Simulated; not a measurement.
# SiO2 (P3_121): settings compared

The runs below take SiO2 through single point, relaxation of cell and atoms, with PBE, PBEsol.

All numbers are computed with an electronic-structure code; they aren't measurements. Logs are shortened: lines on timing, memory, paths and dates and some standing lists are left out, and cuts for length are marked.

## Step 1: Starting point

Symmetry: P3_121, No. 152, trigonal system. Conventional cell: a = 4.915 Å, b = 4.915 Å, c = 5.431 Å, α = 90.00°, β = 90.00°, γ = 120.00°. Si (site symmetry 2) is surrounded by 4 O at 1.61 to 1.62 Å. O (site symmetry 1) has 2 Si at 1.61 to 1.62 Å as nearest neighbours.

The cell comes from a database or a generator and needn't be the stable form of this composition.

## Step 2: Single point, PBE

The input, input.yaml:

```yaml
crystal:
  lattice:
    - [4.9149661767, 0.0, 0.0]
    - [-2.4574830884, 4.2564855678, 0.0]
    - [0.0, 0.0, 5.43130114]
  atoms:
    - { symbol: Si, position: [0.46891141, 0.0, 0.3333333333] }
    - { symbol: Si, position: [0.0, 0.46891141, 0.6666666667] }
    - { symbol: Si, position: [0.53108859, 0.53108859, 0.0] }
    - { symbol: O, position: [0.85582882, 0.58660571, 0.8817756867] }
    - { symbol: O, position: [0.73077689, 0.14417118, 0.5484423533] }
    - { symbol: O, position: [0.41339429, 0.26922311, 0.21510902] }
    - { symbol: O, position: [0.14417118, 0.73077689, 0.4515576467] }
    - { symbol: O, position: [0.58660571, 0.85582882, 0.1182243133] }
    - { symbol: O, position: [0.26922311, 0.41339429, 0.78489098] }
hamiltonian:
  xc: pbe
  pseudopotentials: { kind: paw }
kpoints:
  mp_grid: { grid: [6, 6, 5] }
scf:
  occupations: { method: gaussian, width: 0.011 }
output:
  forces: true
  stress: true
  eigenvalues: true
  write_density: true
  write_potential: true
  elf: true
  volumetric_format: npy
```

Potentials or basis: built-in PAW.

Started as:

```sh
> dft run input.yaml --threads 4 --pin off --max-ram 11264MiB --backend cpu --events-out ev --progress --plain --runs-dir out
```

Standard output:

```text
Warning: RAYON_NUM_THREADS=4 ignored (pool sized by the plan → 4); use --threads N
Engine: dft, x86_64-unknown-linux-gnu
Pseudopotentials: kind: paw
Pseudopotential: Si, paw, valence charge 4, recommended cutoff 420 eV (normal), Si.paw
Pseudopotential: O, paw, valence charge 6, recommended cutoff 420 eV (normal), O.paw
Functional definition: PBE
  parameter kappa = 0.804
  parameter beta = 0.06672455060314922
  exchange = pbe_x(kappa = kappa, mu = beta*pi^2/3)
  correlation = pbe_c(beta = beta)
Crystal: 9 atoms, lattice volume = 113.625 Å³
Basis set: ecut = 420 eV, 2209 PW (Γ), exchange–correlation on 72×72×80 points (8 copies of the dense FFT grid, shifted against one another)
Bands: 33, of which v1, the nominal top of the filled ones, is band 24 counted from 1 (23 counted from 0)
Symmetry: 6 space group operations
Space group: P3121 (ITA 152), of the structure as read, at distance tolerance 4.8e-5 Å
k-points: 27 of 180 (time reversal used)
Non-local potential: Si, projectors of the file, l = 0: 2, l = 1: 2, l = 2: 2
Non-local potential: O, projectors of the file, l = 0: 2, l = 1: 2, l = 2: 1
PAW form: soft (Blöchl's): semilocal exchange-correlation on the pseudo side does not see the compensation charge
PAW one-centre angular grid: Si, 110 points (default); XC on 64 Gauss nodes
PAW one-centre angular grid: O, 110 points (default); XC on 64 Gauss nodes
Initial density: superposition of atomic densities (neutral atoms: chi_scale 0, normalization atom), corrected by the library's trained network
Initial wavefunctions: pseudopotential atomic-orbital guess
Functional: x = pbe(κ = 0.804, μ = 0.2195149727645171), c = pbe(β = 0.06672455060314922)
SCF iter   1: F=—  HF=-5322.148472 eV  |F-HF|=—  |Δ(HF+E_count)|=         —  Δρ=1.26e-3  dr2=8.86e-4  ethr=1.77e-3  ⟨swp⟩=7.3  Hψ=4701  notcnv=0
preconditioner: auto → Resta (q_TF=auto, 2.363 Å⁻¹)  ε∞=3.0  [insulator: Δε(μ)=5.943 eV  Ē_g=16.961 eV  σ=0.011 eV  W_gap=1.00  n_scr=22 (ndim 8)  ℏωp=24.1 eV  f_vac=0.113  D(μ)=0.00/eV (n_scr^D=0)  ε∞_Penn≈3.0]
SCF iter   2: F=—  HF=-5322.151717 eV  |F-HF|=—  |Δ(HF+E_count)|=   3.25e-3  Δρ=5.75e-4  dr2=1.37e-4  ethr=1.85e-6  ⟨swp⟩=3.1  Hψ=2346  notcnv=0  defer=68
SCF iter   3: F=—  HF=-5322.152235 eV  |F-HF|=—  |Δ(HF+E_count)|=   5.18e-4  Δρ=1.67e-4  dr2=1.45e-5  ethr=2.85e-7  ⟨swp⟩=2.0  Hψ=1482  notcnv=0  defer=68
SCF iter   4: F=—  HF=-5322.152266 eV  |F-HF|=—  |Δ(HF+E_count)|=   3.08e-5  Δρ=4.49e-5  dr2=2.19e-6  ethr=3.02e-8  ⟨swp⟩=2.0  Hψ=1339  notcnv=0  defer=68
SCF iter   5: F=—  HF=-5322.152268 eV  |F-HF|=—  |Δ(HF+E_count)|=   1.79e-6  Δρ=2.11e-5  dr2=3.64e-7  ethr=4.56e-9  ⟨swp⟩=2.0  Hψ=1309  notcnv=0  defer=68
SCF iter   6: F=-5322.152268 eV  HF=-5322.152268 eV  |F-HF|=2.17e-8  |Δ(HF+E_count)|=   5.32e-7  Δρ=2.63e-6  dr2=1.05e-8  ethr=2.08e-10  ⟨swp⟩=15.7  Hψ=6820  notcnv=0
SCF 1 converged in 6 iterations: F = -5322.152268 eV  dr2 = 1.05e-8
SCF converged after 6 iterations
Free energy (F): -5322.152268 eV
Harris-Foulkes:  -5322.152268 eV  (|F-HF|=2.17e-8)
Internal energy: -5322.152268 eV  (E = F + TS)
E sigma→0 (E₀):  -5322.152268 eV
Fermi energy:    5.473708 eV
--- Per-component energies (eV) ---
  E_band       = -206.185714
  E_kinetic    = 1209.511369
  E_local      = -2953.241642  (includes V_loc(G=0)·N_el)
  E_nonlocal   = 361.063184
  E_hartree    = 1059.326066
  E_xc         = -613.376889
  E_vxc        = -712.044636  (∫ρ·V_xc dr)
  E_paw        = -2494.068460  (= ΣΔE_a)
  E_vpaw       = -230.143628  (= ΣTr[D̂ρ^β])
  E_aug_tail   = 0.015639  (compensation charges beyond the density's cutoff)
  E_ewald      = -1891.381536
  E_smearing   = -0.000000  (= −TS)
  E_closure    = -0.000000  (closes the sum)
  Σ components = -5322.152268   (vs F -5322.152268, Δ=0.00e0)
--- Forces (eV/Å), atoms counted from 1 ---
  atom   1  Si     0.02126320     0.00000000     0.00000000
  atom   2  Si    -0.01063160     0.01841447    -0.00000000
  atom   3  Si    -0.01063160    -0.01841447     0.00000000
  atom   4  O      0.10215390     0.22662530     0.13873010
  atom   5  O      0.14518632    -0.20178052     0.13873010
  atom   6  O     -0.24734021    -0.02484478     0.13873010
  atom   7  O     -0.24734021     0.02484478    -0.13873010
  atom   8  O      0.14518632     0.20178052    -0.13873010
  atom   9  O      0.10215390    -0.22662530    -0.13873010
  max |Σ_I F_I| component: 8.33e-17 eV/Å
--- Stress (GPa, compression-positive) ---
        5.578936       0.000000       0.000000
        0.000000       5.578936      -0.000000
        0.000000      -0.000000       5.373603
  P = ⅓ Tr σ = 5.5105 GPa (55.105 kbar)
--- Band table (eV; the first three rows and the last of 27) ---
  k-point 0: bands = ["-16.8836", "-15.3702", "-15.3702", "-14.7174", "-14.6906", "-14.6906", "-5.6991", "-5.6991", "-2.8926", "-2.8486", "-2.6804", "-2.6804", "-0.4159", "-0.4159", "-0.1646", "0.0660", "1.0378", "1.0378", "1.0632", "1.5009", "1.5009", "1.8102", "2.1993", "2.1993", "8.4470", "11.7848", "11.7848", "12.2503", "12.2503", "13.4532", "14.1455", "14.7002", "15.1055"]
  k-point 1: bands = ["-16.8060", "-15.8110", "-14.9943", "-14.7168", "-14.7023", "-14.6778", "-6.3609", "-4.8824", "-3.0474", "-2.9195", "-2.8878", "-2.3802", "-0.5013", "-0.2278", "-0.1144", "0.1990", "0.8525", "0.9621", "1.0264", "1.1384", "1.4832", "1.9095", "2.2389", "2.3815", "8.8404", "11.6101", "11.8175", "11.8632", "12.5812", "13.4229", "13.6961", "14.7480", "14.7826"]
  k-point 2: bands = ["-16.5816", "-16.2355", "-14.7733", "-14.7146", "-14.7102", "-14.6692", "-6.7337", "-4.0721", "-3.4298", "-3.0373", "-3.0101", "-2.1440", "-0.3483", "-0.1308", "-0.0786", "0.4169", "0.6119", "0.6854", "0.8175", "0.9958", "1.3346", "2.1524", "2.3749", "2.3899", "9.8169", "10.9630", "11.5900", "11.8799", "12.5902", "13.0656", "13.9148", "14.2912", "14.2951"]
  k-point 26: bands = ["-16.2942", "-15.7811", "-15.5654", "-14.8059", "-14.7658", "-14.7364", "-5.3891", "-4.9048", "-4.0050", "-2.7016", "-2.4604", "-2.4373", "-0.7404", "-0.3007", "-0.2761", "0.5385", "0.5679", "0.6056", "1.4356", "1.4363", "1.6087", "1.8331", "1.8780", "2.0710", "11.3903", "12.0695", "12.2382", "12.5404", "12.6772", "12.7461", "13.4849", "13.5974", "14.0936"]
```

Wall time 16 s (4 threads of Intel Xeon at 2.50GHz (Skylake/Cascade Lake), shared host); peak memory 0.43 GiB.

What came out:

| Item | Value |
| --- | --- |
| Free energy | -5322.1523 eV |
| Pressure | 5.5 GPa |
| Largest force | 0.285 eV/Å |
| Band gap on the k mesh | 5.95 eV, indirect (least direct gap 6.25 eV) |

Forces on the atoms (eV/Å):
```
Si   0.021  0.000  0.000
Si  -0.011  0.018  0.000
Si  -0.011 -0.018  0.000
O    0.102  0.227  0.139
O    0.145 -0.202  0.139
O   -0.247 -0.025  0.139
O   -0.247  0.025 -0.139
O    0.145  0.202 -0.139
O    0.102 -0.227 -0.139
```

Stress tensor (GPa, compression positive):
```
5.58 0.00 0.00
0.00 5.58 0.00
0.00 0.00 5.37
```

Caveat: odd divisions of the mesh miss points on the zone boundary, where band edges often lie, so the gap on the mesh can be too wide; the pressure holds a Pulay correction of +0.6 GPa for the finite cutoff. A k mesh can miss the band edges.

## Step 3: Relaxation of cell and atoms, PBEsol, target pressure 2 GPa, at which the enthalpy is minimised

input.yaml: that of step 2 with these lines changed.

```diff
@@ -16,8 +16,8 @@
 hamiltonian:
-  xc: pbe
+  xc: pbesol
   pseudopotentials: { kind: paw }
 kpoints:
-  mp_grid: { grid: [6, 6, 5] }
+  mp_grid: { grid: [5, 5, 4] }
 scf:
-  occupations: { method: gaussian, width: 0.011 }
+  occupations: { method: fermi_dirac, width: 0.05 }
 output:
@@ -26,5 +26,5 @@
   eigenvalues: true
-  write_density: true
-  write_potential: true
-  elf: true
-  volumetric_format: npy
+relax:
+  f_tol: 0.01
+  max_steps: 40
+  cell: { stress_tol: 0.05, p_target: 2.0 }
```

Potentials or basis: built-in PAW.

Started as:

```sh
> dft run input.yaml --threads 4 --pin off --max-ram 11264MiB --backend cpu --events-out ev --progress --plain --runs-dir out
```

Wall time 75 s (4 threads of Intel Xeon at 2.50GHz (Skylake/Cascade Lake), shared host); peak memory 0.45 GiB.

The run converged. Its results:

```
Free energy                                            : -5239.8069 eV
Relaxed volume                                         : 12.16 Å³/atom
Relaxed cell                                           : a = 4.854 Å, b = 4.854 Å, c = 5.365 Å, α = 90.00°, β = 90.00°, γ = 120.00°
Space group after relaxing (to 0.05 Å)                 : P3_121 (No. 152)
Energy change on relaxing (the enthalpy is what falls) : +2.3 meV/atom
Ionic steps                                            : 8
Pressure after relaxing                                : 2.0 GPa
Band gap on the k mesh                                 : 5.87 eV, indirect (least direct gap 6.12 eV)
```

Step by step:
```
step  energy change (eV)  largest force (eV/Å)  volume (Å³)
   1              0.0000                0.1803       113.63
   2             -0.0028                0.1530       113.48
   3              0.0065                0.1017       110.35
   4             -0.0015                0.1016       111.00
   5              0.0033                0.0108       109.88
   6              0.0160                0.0111       109.88
   7              0.0190                0.0010       109.47
   8              0.0209                0.0010       109.47
```

Final structure:
```yaml
crystal:
  lattice:
    - [4.85381, 0.00000, 0.00000]
    - [-2.42691, 4.20353, 0.00000]
    - [0.00000, 0.00000, 5.36527]
  atoms:
    - { symbol: Si, position: [0.46206, 0.00000, 0.33333] }
    - { symbol: Si, position: [0.00000, 0.46206, 0.66667] }
    - { symbol: Si, position: [0.53794, 0.53794, 0.00000] }
    - { symbol: O, position: [0.87248, 0.59171, 0.89216] }
    - { symbol: O, position: [0.71923, 0.12752, 0.55883] }
    - { symbol: O, position: [0.40829, 0.28077, 0.22550] }
    - { symbol: O, position: [0.12752, 0.71923, 0.44117] }
    - { symbol: O, position: [0.59171, 0.87248, 0.10784] }
    - { symbol: O, position: [0.28077, 0.40829, 0.77450] }
```

Levels at points of the mesh, in eV from the valence-band top:
```tsv
k point	band 20	band 21	band 22	band 23	band 24	band 25	band 26	band 27	band 28	band 29
(0.00, 0.00, 0.00)	-1.05	-1.05	-0.93	-0.25	-0.25	5.87	9.15	9.15	9.91	9.91
(0.00, 0.00, -0.50)	-1.35	-1.28	-0.34	-0.34	-0.05	7.88	7.88	9.01	9.53	9.53
```

Caveat: odd divisions of the mesh miss points on the zone boundary, where band edges often lie, so the gap on the mesh can be too wide; the plane-wave basis is chosen anew once the cell has moved, so the energies of steps on either side of that aren't comparable; the pressure holds a Pulay correction of +0.7 GPa for the finite cutoff; the PAW data sets come from PBE, with cores solved anew for the run's functional, which leaves a small shift of forces and pressure. A k mesh can miss the band edges.
